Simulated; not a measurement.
# GaAs (F-43m): a series of runs, part 2 of 2

The steps go on from the part before.

### Step 3. Relaxation of cell and atoms, PBEsol, target pressure 20 GPa, at which the enthalpy is minimised

input.yaml reads:

```yaml
crystal:
  lattice:
    - [0.0, 2.82685, 2.82685]
    - [2.82685, 0.0, 2.82685]
    - [2.82685, 2.82685, 0.0]
  atoms:
    - { symbol: As, position: [0.75, 0.75, 0.75] }
    - { symbol: Ga, position: [0.0, 0.0, 0.0] }
kpoints:
  mp_grid: { grid: [8, 8, 8] }
scf:
  occupations: { method: fermi_dirac, width: 0.05 }
hamiltonian:
  xc: pbesol
  pseudopotentials: { kind: all_electron, lapw: { basis_error: 0.001 } }
output:
  forces: true
  stress: true
relax:
  f_tol: 0.02
  max_steps: 60
  cell: { p_target: 20 }
```

Potentials or basis: all-electron LAPW, scalar-relativistic.

Launch:

```bash
> dft run input.yaml --threads 1 --pin off --max-ram 3072MiB --backend cpu --events-out ev --progress --plain --runs-dir out
```

What it wrote:

```text
Warning: RAYON_NUM_THREADS=1 ignored (pool sized by the plan → 1); use --threads N
The last accepted step is kept in <dir> (removed where the run ends without a failure and the disk answers)
LAPW: plane waves up to 9.463 Å⁻¹, error target 1.0e-3 eV per atom; small_component_spin mean_spin; Ga in spheres of 1.196 Å, 21 of its electrons in bands, Dirac shells []; As in spheres of 1.179 Å, 23 of its electrons in bands, Dirac shells [] (how accurate: hamiltonian.pseudopotentials.lapw.basis_error, Limitations)
Engine: dft, x86_64-unknown-linux-gnu
Pseudopotentials: kind: all_electron
Pseudopotential: As, LAPW, valence charge 23, lapw/all_electron/scalar/gaussian/As, Koelling and Harmon's equation, gaussian nucleus
Pseudopotential: Ga, LAPW, valence charge 21, lapw/all_electron/scalar/gaussian/Ga, Koelling and Harmon's equation, gaussian nucleus
Functional definition: PBEsol
  exchange = pbesol_x
  correlation = pbesol_c
Crystal: 2 atoms, lattice volume = 45.179 Å³
Basis set: ecut = 341.17890814319793 eV, 645 PW (Γ), exchange–correlation at level 2
Bands: 27, of which v1, the nominal top of the filled ones, is band 22 counted from 1 (21 counted from 0)
Symmetry: 24 space group operations
Space group: F-43m (ITA 216), of the structure as read, at distance tolerance 3.6e-5 Å
k-points: 29 of 512 (time reversal used)
Non-local potential: As, projectors of the file, none
Non-local potential: Ga, projectors of the file, none
Initial density: superposition of atomic densities (chi_scale 0.1, normalization cell, long waves kept (reshape's long-wave potential 0.00 eV rms))
Initial wavefunctions: plane waves of lowest kinetic energy (no species holds an atomic orbital)
Functional: x = pbesol(κ = 0.804, μ = 0.12345679012345678), c = pbesol(β = 0.046)
iter 1 solved again at ethr=1.22e-3 eV; its pass at ethr=1.00e-1 eV (dr2=5.38e-1 eV) is discarded
SCF iter   1: F=—  HF=-114341.688920 eV  |F-HF|=—  |Δ(HF+E_count)|=         —  Δρ=3.04e-2  dr2=5.40e-1  ethr=1.22e-3  ⟨swp⟩=2.0  Hψ=4826  notcnv=0
preconditioner: auto → none  [insulator: Δε(μ)=0.669 eV  Ē_g=15.877 eV  σ=0.050 eV  W_gap=1.00  n_scr=14 (ndim 8)  ℏωp=23.4 eV  f_vac=0.119  D(μ)=0.00/eV (n_scr^D=0)  ε∞_Penn≈3.2]
SCF iter   2: F=—  HF=-114341.530975 eV  |F-HF|=—  |Δ(HF+E_count)|=   1.58e-1  Δρ=1.20e-2  dr2=5.76e-2  ethr=1.22e-3  ⟨swp⟩=2.3  Hψ=2311  notcnv=0
SCF iter   3: F=—  HF=-114341.512028 eV  |F-HF|=—  |Δ(HF+E_count)|=   1.89e-2  Δρ=5.28e-3  dr2=1.10e-2  ethr=1.31e-4  ⟨swp⟩=2.0  Hψ=2298  notcnv=0
iter 4 solved again at ethr=8.02e-7 eV; its pass at ethr=2.49e-5 eV (dr2=3.53e-4 eV) is discarded
SCF iter   4: F=—  HF=-114341.506301 eV  |F-HF|=—  |Δ(HF+E_count)|=         —  Δρ=1.03e-3  dr2=3.51e-4  ethr=8.02e-7  ⟨swp⟩=2.0  Hψ=3762  notcnv=0
the basis was enlarged: its passes take 60.6 KiB over the memory plan, 1 of 1 planned eigensolver slots
SCF iter   5: F=—  HF=-114341.506171 eV  |F-HF|=—  |Δ(HF+E_count)|=   1.30e-4  Δρ=1.95e-4  dr2=1.03e-5  ethr=7.98e-7  ⟨swp⟩=2.0  Hψ=2155  notcnv=0
SCF iter   6: F=—  HF=-114341.506176 eV  |F-HF|=—  |Δ(HF+E_count)|=   4.94e-6  Δρ=6.19e-5  dr2=1.28e-6  ethr=2.35e-8  ⟨swp⟩=3.0  Hψ=2240  notcnv=0
SCF iter   7: F=-114341.506177 eV  HF=-114341.506177 eV  |F-HF|=5.37e-8  |Δ(HF+E_count)|=   9.87e-7  Δρ=1.03e-5  dr2=4.08e-8  ethr=2.91e-9  ⟨swp⟩=3.0  Hψ=2262  notcnv=0
SCF 1 converged in 7 iterations: F = -114341.506177 eV  dr2 = 4.08e-8
relax step   1: F+E_penalty+E_count = -114341.50617661 eV  Δ(F+E_penalty+E_count) = +0.000e0 eV  max|allowed force component| = 1.966e-17 eV/Å  Δτ_max = 0.0000 Å  P = +0.192 GPa  Ω = 45.179 Å³  (7 SCF iters, accepted)
Crystal: 2 atoms, lattice volume = 38.889 Å³
Basis set: ecut = 377.04469568820093 eV, 645 PW (Γ), exchange–correlation at level 2
Initial density: handed on by an earlier stage of this run
[... 9 lines left out ...]
SCF 2 converged in 5 iterations: F = -114341.244886 eV  dr2 = 3.47e-8
relax step   2: F+E_penalty+E_count = -114341.24488596 eV  Δ(F+E_penalty+E_count) = +2.613e-1 eV  max|allowed force component| = 2.602e-17 eV/Å  Δτ_max = 0.0000 Å  P = +15.037 GPa  Ω = 38.889 Å³  (5 SCF iters, accepted)
Crystal: 2 atoms, lattice volume = 37.162 Å³
Basis set: ecut = 388.6346225530525 eV, 645 PW (Γ), exchange–correlation at level 2
iter 1 solved again at ethr=6.54e-7 eV; its pass at ethr=1.00e-1 eV (dr2=2.88e-4 eV) is discarded
SCF iter   1: F=—  HF=-114341.048722 eV  |F-HF|=—  |Δ(HF+E_count)|=         —  Δρ=6.86e-4  dr2=3.06e-4  ethr=6.54e-7  ⟨swp⟩=3.8  Hψ=4284  notcnv=0
preconditioner: auto → none  [insulator: Δε(μ)=0.922 eV  Ē_g=17.395 eV  σ=0.050 eV  W_gap=1.00  n_scr=14 (ndim 8)  ℏωp=25.8 eV  f_vac=0.134  D(μ)=0.00/eV (n_scr^D=0)  ε∞_Penn≈3.2]
SCF iter   2: F=—  HF=-114341.048711 eV  |F-HF|=—  |Δ(HF+E_count)|=   1.15e-5  Δρ=3.40e-4  dr2=7.01e-5  ethr=6.54e-7  ⟨swp⟩=2.0  Hψ=2147  notcnv=0
SCF iter   3: F=—  HF=-114341.048722 eV  |F-HF|=—  |Δ(HF+E_count)|=   1.16e-5  Δρ=1.40e-4  dr2=7.94e-6  ethr=1.59e-7  ⟨swp⟩=2.0  Hψ=2147  notcnv=0
[... 12 lines left out ...]
iter 4 solved again at ethr=2.58e-11 eV; its pass at ethr=1.20e-9 eV (dr2=1.14e-8 eV) is discarded
SCF iter   4: F=-114341.101639 eV  HF=-114341.101639 eV  |F-HF|=9.36e-9  |Δ(HF+E_count)|=   2.29e-8  Δρ=7.18e-6  dr2=1.14e-8  ethr=2.58e-11  ⟨swp⟩=2.0  Hψ=3817  notcnv=0
SCF 4 converged in 4 iterations: F = -114341.101639 eV  dr2 = 1.14e-8
relax step   4: F+E_penalty+E_count = -114341.10163895 eV  Δ(F+E_penalty+E_count) = -5.292e-2 eV  max|allowed force component| = 1.272e-17 eV/Å  Δτ_max = 0.0000 Å  P = +19.922 GPa  Ω = 37.570 Å³  (4 SCF iters, accepted)
Crystal: 2 atoms, lattice volume = 37.551 Å³
Basis set: ecut = 385.94408171468933 eV, 645 PW (Γ), exchange–correlation at level 2
iter 1 solved again at ethr=4.70e-11 eV; its pass at ethr=1.00e-1 eV (dr2=2.07e-8 eV) is discarded
SCF iter   1: F=—  HF=-114341.099251 eV  |F-HF|=—  |Δ(HF+E_count)|=         —  Δρ=7.63e-6  dr2=3.25e-8  ethr=4.70e-11  ⟨swp⟩=4.8  Hψ=4333  notcnv=0
preconditioner: auto → none  [insulator: Δε(μ)=0.947 eV  Ē_g=17.336 eV  σ=0.050 eV  W_gap=1.00  n_scr=14 (ndim 8)  ℏωp=25.7 eV  f_vac=0.142  D(μ)=0.00/eV (n_scr^D=0)  ε∞_Penn≈3.2]
SCF iter   2: F=-114341.099251 eV  HF=-114341.099251 eV  |F-HF|=7.74e-9  |Δ(HF+E_count)|=   1.44e-8  Δρ=3.17e-6  dr2=5.97e-9  ethr=4.70e-11  ⟨swp⟩=2.0  Hψ=2147  notcnv=0
SCF 5 converged in 2 iterations: F = -114341.099251 eV  dr2 = 5.97e-9
relax step   5: F+E_penalty+E_count = -114341.09925143 eV  Δ(F+E_penalty+E_count) = +2.388e-3 eV  max|allowed force component| = 1.561e-17 eV/Å  Δτ_max = 0.0000 Å  P = +19.999 GPa  Ω = 37.551 Å³  (2 SCF iters, accepted)
iter 1 solved again at ethr=1.35e-11 eV; its pass at ethr=1.00e-1 eV (dr2=5.95e-9 eV) is discarded
SCF iter   1: F=—  HF=-114341.099252 eV  |F-HF|=—  |Δ(HF+E_count)|=         —  Δρ=3.17e-6  dr2=5.94e-9  ethr=1.35e-11  ⟨swp⟩=3.0  Hψ=3562  notcnv=0
iter 2 solved again at ethr=1.32e-12 eV; its pass at ethr=1.35e-11 eV (dr2=5.82e-10 eV) is discarded
SCF iter   2: F=-114341.099252 eV  HF=-114341.099252 eV  |F-HF|=1.66e-9  |Δ(HF+E_count)|=   1.11e-9  Δρ=1.04e-6  dr2=5.79e-10  ethr=2.14e-12 (applied; sched 1.32e-12)  ⟨swp⟩=2.0  Hψ=3751  notcnv=0
SCF 6 converged in 2 iterations: F = -114341.099252 eV  dr2 = 5.79e-10
relax step   6: F+E_penalty+E_count = -114341.09925176 eV  Δ(F+E_penalty+E_count) = -3.314e-7 eV  max|allowed force component| = 1.388e-17 eV/Å  Δτ_max = 0.0000 Å  P = +19.999 GPa  Ω = 37.551 Å³  stress off target by 9.79e-4 GPa  SCF on the basis re-selected at this cell (its energy is not comparable with the rows above)  (2 SCF iters)
basis re-selected at this cell: Δ(F+E_penalty+E_count) = -3.314e-7 eV, ΔP = +0.000 GPa vs the last step (what re-selecting the basis moved, after the strain that the cell walked since its last selection, with what the two solves' SCF thresholds leave and, on support functions, any second-order correction that the steps lacked; it is no measure of the basis error at this ecutwfc). This SCF's stress stands 9.79e-4 GPa from its target on what of the cell is left free (relax.cell.stress_tol is 5.00e-2 GPa) and its largest allowed force component is 1.39e-17 eV/Å (relax.f_tol is 2.00e-2 eV/Å): within both
SCF converged after 2 iterations
Free energy (F): -114341.099252 eV
Harris-Foulkes:  -114341.099252 eV  (|F-HF|=1.66e-9)
Internal energy: -114341.099251 eV  (E = F + TS)
E sigma→0 (E₀):  -114341.099251 eV
Entropy (-TS):   -0.000001 eV (-0.001 meV/atom)
Fermi energy:    12.710341 eV
--- Per-component energies (eV) ---
  E_band       = -2008.731808
  E_kinetic    = 116754.371845
  E_xc         = -4260.836351
  E_electrostatic = -226834.634744  (all electrons and nuclei)
  E_smearing   = -0.000001  (= −TS)
  E_closure    = 0.000000  (closes the sum)
  E_atoms      = -114332.430773  (free atoms, spherical and without spin; not in F)
  Σ components = -114341.099252   (vs F -114341.099252, Δ=0.00e0)
  Basis errors (estimates in eV, not in F): energy 5.6e-4 per atom: plane waves 5.2e-4 (3.1e-4 summed), levels above the bands 1.7e-67, relativity 8.4e-9, radial functions 4.2e-5, core shells 1.9e-10; eigenvalues (radial functions only) 6.5e-7; not estimated: angular momenta, meshes, grids; target (lapw.basis_error) 1.0e-3; muffin-tin radii Ga 1.124 Å, As 1.109 Å
--- Forces (eV/Å), atoms counted from 1 ---
  atom   1  As    -0.00000000     0.00000000     0.00000000
  atom   2  Ga     0.00000000    -0.00000000    -0.00000000
  max |Σ_I F_I| component: 6.94e-18 eV/Å
--- Stress (GPa, compression-positive) ---
       19.999021      -0.000000      -0.000000
       -0.000000      19.999021      -0.000000
       -0.000000      -0.000000      19.999021
  P = ⅓ Tr σ = 19.9990 GPa (199.990 kbar)
--- Relaxed structure (5 steps of the walk, 5 accepted, 1 SCFs on fresh bases) ---
  F+E_penalty+E_count = -114341.09925176 eV   max|allowed force component| = 1.388e-17 eV/Å   (the final SCF, on the basis selected at the relaxed cell)
  cell:  # Å, volume = 37.5513 Å³
    - [2.59863973677675e-33, 2.657857293854472, 2.657857293854472]
    - [2.657857293854472, -5.5284786556917146e-33, 2.657857293854472]
    - [2.657857293854472, 2.657857293854472, -1.5286116098686846e-34]
  atoms:
    - { symbol: As, position: [0.75, 0.75, 0.75] }
    - { symbol: Ga, position: [2.1290592271291752e-35, 1.859378391692814e-34, -1.561310099894729e-35] }
```

It took 2.1 min on 1 thread of AMD EPYC, shared host; peak memory 0.35 GiB.

What came out:

```yaml
Free_energy: -114341.0993 eV
Relaxed_volume: 18.78 Å³/atom
Relaxed_cell: a = 3.759 Å, b = 3.759 Å, c = 3.759 Å, α = 60.00°, β = 60.00°, γ = 60.00°
Space_group_after_relaxing_to_0.05_Å: F-43m (No. 216)
Energy_change_on_relaxing_the_enthalpy_is_what_falls: +203.5 meV/atom
Ionic_steps: 6
Pressure_after_relaxing: 20.0 GPa
Band_gap_on_the_k_mesh: 0.95 eV
```

Step by step:
```csv
step,energy change (eV),largest force (eV/Å),volume (Å³)
1,0.0000,0.0000,45.18
2,0.2613,0.0000,38.89
3,0.4575,0.0000,37.16
4,0.4045,0.0000,37.57
5,0.4069,0.0000,37.55
6,0.4069,0.0000,37.55
```

Final structure:
```
As Ga
1.0
     0.00000    2.65786    2.65786
     2.65786    0.00000    2.65786
     2.65786    2.65786    0.00000
As Ga
1 1
Direct
  0.75000 0.75000 0.75000
  0.00000 0.00000 0.00000
```

Caveat: the volume moved by over 15 %. A k mesh can miss the band edges.

### Step 4. Relaxation of cell and atoms, PBEsol, target pressure 30 GPa, at which the enthalpy is minimised

Edit input.yaml of step 3 so:

```diff
@@ -21,2 +21,2 @@
   max_steps: 60
-  cell: { p_target: 20 }
+  cell: { p_target: 30 }
```

Launch:

```bash
> dft run input.yaml --threads 1 --pin off --max-ram 3072MiB --backend cpu --events-out ev --progress --plain --runs-dir out
```

It took 2.4 min on 1 thread of AMD EPYC, shared host; peak memory 0.35 GiB.

The run converged. Its results:

| Quantity | Value |
| --- | --- |
| Free energy | -114340.7666 eV |
| Relaxed volume | 17.70 Å³/atom |
| Relaxed cell | a = 3.686 Å, b = 3.686 Å, c = 3.686 Å, α = 60.00°, β = 60.00°, γ = 60.00° |
| Space group after relaxing (to 0.05 Å) | F-43m (No. 216) |
| Energy change on relaxing (the enthalpy is what falls) | +369.8 meV/atom |
| Ionic steps | 6 |
| Pressure after relaxing | 30.0 GPa |
| Band gap on the k mesh | 0.79 eV |

Step by step:
| step | energy change (eV) | largest force (eV/Å) | volume (Å³) |
| --- | --- | --- | --- |
| 1 | 0.0000 | 0.0000 | 45.18 |
| 2 | 0.2613 | 0.0000 | 38.89 |
| 3 | 1.0074 | 0.0000 | 34.12 |
| 4 | 0.7177 | 0.0000 | 35.52 |
| 5 | 0.7396 | 0.0000 | 35.40 |
| 6 | 0.7396 | 0.0000 | 35.40 |

Final structure:
```
As Ga
1.0
     0.00000    2.60608    2.60608
     2.60608    0.00000    2.60608
     2.60608    2.60608    0.00000
As Ga
1 1
Direct
  0.75000 0.75000 0.75000
  0.00000 0.00000 0.00000
```

Caveat: the volume moved by over 15 %.

### Step 5. Single point, PBE

input.yaml reads:

```yaml
crystal:
  lattice:
    - [0.0, 2.82685, 2.82685]
    - [2.82685, 0.0, 2.82685]
    - [2.82685, 2.82685, 0.0]
  atoms:
    - { symbol: As, position: [0.75, 0.75, 0.75] }
    - { symbol: Ga, position: [0.0, 0.0, 0.0] }
kpoints:
  mp_grid: { grid: [5, 5, 5] }
scf:
  occupations: { method: fermi_dirac, width: 0.04 }
hamiltonian:
  xc: pbe
  pseudopotentials: { kind: all_electron, lapw: { basis_error: 0.002 } }
output:
  forces: true
  stress: true
  eigenvalues: true
```

Potentials or basis: all-electron LAPW, scalar-relativistic.

Launch:

```bash
> dft run input.yaml --threads 1 --pin off --max-ram 3072MiB --backend cpu --events-out ev --progress --plain --runs-dir out
```

What it wrote:

```text
Warning: RAYON_NUM_THREADS=1 ignored (pool sized by the plan → 1); use --threads N
LAPW: plane waves up to 8.741 Å⁻¹, error target 2.0e-3 eV per atom; small_component_spin mean_spin; Ga in spheres of 1.235 Å, 21 of its electrons in bands, Dirac shells []; As in spheres of 1.213 Å, 23 of its electrons in bands, Dirac shells [] (how accurate: hamiltonian.pseudopotentials.lapw.basis_error, Limitations)
[... 4 set-up lines as earlier in the session ...]
Functional definition: PBE
  parameter kappa = 0.804
  parameter beta = 0.06672455060314922
  exchange = pbe_x(kappa = kappa, mu = beta*pi^2/3)
  correlation = pbe_c(beta = beta)
Crystal: 2 atoms, lattice volume = 45.179 Å³
Basis set: ecut = 291.0791628324431 eV, 531 PW (Γ), exchange–correlation at level 2
Bands: 27, of which v1, the nominal top of the filled ones, is band 22 counted from 1 (21 counted from 0)
[... 2 set-up lines as earlier in the session ...]
k-points: 10 of 125 (time reversal used)
[... 23 lines left out ...]
Fermi energy:    9.652534 eV
--- Per-component energies (eV) ---
  E_band       = -2120.048778
  E_kinetic    = 116839.726645
  E_xc         = -4342.558063
  E_electrostatic = -226921.560423  (all electrons and nuclei)
  E_smearing   = -0.000026  (= −TS)
  E_closure    = 0.000000  (closes the sum)
  E_atoms      = -114416.203472  (free atoms, spherical and without spin; not in F)
  Σ components = -114424.391868   (vs F -114424.391868, Δ=0.00e0)
  Basis errors (estimates in eV, not in F): energy 8.3e-4 per atom: plane waves 7.6e-4 (4.6e-4 summed), levels above the bands 2.7e-95, relativity 1.3e-7, radial functions 7.2e-5, core shells 7.4e-11; eigenvalues (radial functions only) 1.5e-6; not estimated: angular momenta, meshes, grids; target (lapw.basis_error) 2.0e-3; muffin-tin radii Ga 1.235 Å, As 1.213 Å
--- Forces (eV/Å), atoms counted from 1 ---
  atom   1  As    -0.00000000     0.00000000     0.00000000
  atom   2  Ga     0.00000000    -0.00000000    -0.00000000
  max |Σ_I F_I| component: 1.62e-17 eV/Å
--- Stress (GPa, compression-positive) ---
        3.316570      -0.000000      -0.000000
       -0.000000       3.316570       0.000000
       -0.000000       0.000000       3.316570
  P = ⅓ Tr σ = 3.3166 GPa (33.166 kbar)
--- Band table (eV; the first three rows and the last of 10) ---
  k-point 0: bands = ["-175.3289", "-134.2619", "-118.7009", "-118.7009", "-118.7009", "-84.9934", "-84.9934", "-84.9934", "-25.7495", "-25.7495", "-25.7495", "-25.7401", "-25.7401", "-5.4291", "-5.4291", "-5.4291", "-5.3513", "-5.3513", "-3.3547", "9.3726", "9.3726", "9.3726", "9.8884", "13.0993", "13.0993", "13.0993", "16.9668"]
  k-point 1: bands = ["-175.3289", "-134.2619", "-118.7009", "-118.7009", "-118.7009", "-84.9934", "-84.9934", "-84.9934", "-25.7494", "-25.7492", "-25.7492", "-25.7400", "-25.7400", "-5.4599", "-5.4210", "-5.4210", "-5.3514", "-5.3514", "-2.8992", "6.0741", "8.8705", "8.8705", "10.9536", "13.7964", "13.7964", "14.5340", "18.3458"]
  k-point 2: bands = ["-175.3289", "-134.2619", "-118.7009", "-118.7009", "-118.7009", "-84.9934", "-84.9934", "-84.9934", "-25.7493", "-25.7487", "-25.7487", "-25.7398", "-25.7398", "-5.5026", "-5.4110", "-5.4110", "-5.3484", "-5.3484", "-1.8539", "3.2308", "8.3089", "8.3089", "10.4500", "14.0432", "14.0432", "17.1057", "18.6528"]
  k-point 9: bands = ["-175.3289", "-134.2619", "-118.7009", "-118.7009", "-118.7009", "-84.9934", "-84.9934", "-84.9934", "-25.7495", "-25.7487", "-25.7479", "-25.7402", "-25.7394", "-5.5243", "-5.3989", "-5.3885", "-5.3620", "-5.3465", "-1.0707", "2.9991", "5.7849", "6.7147", "13.2521", "13.5736", "14.5111", "17.5478", "18.8470"]
```

Run time: 10 s. Hardware: 1 thread of Intel Xeon at 2.50GHz (Skylake/Cascade Lake), shared host; peak memory 0.27 GiB.

Results:

```
Free energy            : -114424.3919 eV
Pressure               : 3.3 GPa
Band gap on the k mesh : 0.52 eV, direct
```

### Step 6. Overview

| task | level | cell | k mesh | cutoff (eV) | smearing | basis error allowed | gap on the mesh (eV) | pressure (GPa) |
| --- | --- | --- | --- | --- | --- | --- | --- | --- |
| relaxation of cell and atoms | PBEsol | relaxed to 10 GPa | 8 × 8 × 8 | - | fermi-dirac 0.05 eV | 0.001 eV/atom | 1.13 | 10.0 |
| relaxation of cell and atoms | PBEsol | relaxed to 20 GPa | 8 × 8 × 8 | - | fermi-dirac 0.05 eV | 0.001 eV/atom | 0.95 | 20.0 |
| relaxation of cell and atoms | PBEsol | relaxed to 30 GPa | 8 × 8 × 8 | - | fermi-dirac 0.05 eV | 0.001 eV/atom | 0.79 | 30.0 |
| single point | PBE | as given | 5 × 5 × 5 | 291 | fermi-dirac 0.04 eV | 0.002 eV/atom | 0.52 | 3.3 |

Alike in all rows: potentials or basis all-electron LAPW, scalar-relativistic; no spin polarisation.

Caveats: the volume moved by over 15 % (some runs).

Compare energies only between runs with the same functional and basis.

### Step 7. Comparison with measurements

Step 5. A measured gap of GaAs is 1.412 eV (direct; 300 K; “Evidence of valence band perturbations in GaAsN/GaAs(001): A combined variable-angle spectroscopic ellipsometry and modulated photoreflectance investigation”, 2008, arxiv:0805.2212); the calculated 0.52 eV misses it by -0.90 eV. 3 values of this kind are on record (1.412 to 1.51 eV); this one was drawn at random among those near their median, those with a stated uncertainty first. Spin-orbit coupling on As, Ga is left out. The value is that of PBE, without temperature or zero-point motion. Semilocal functionals fall short of measured gaps as a rule.
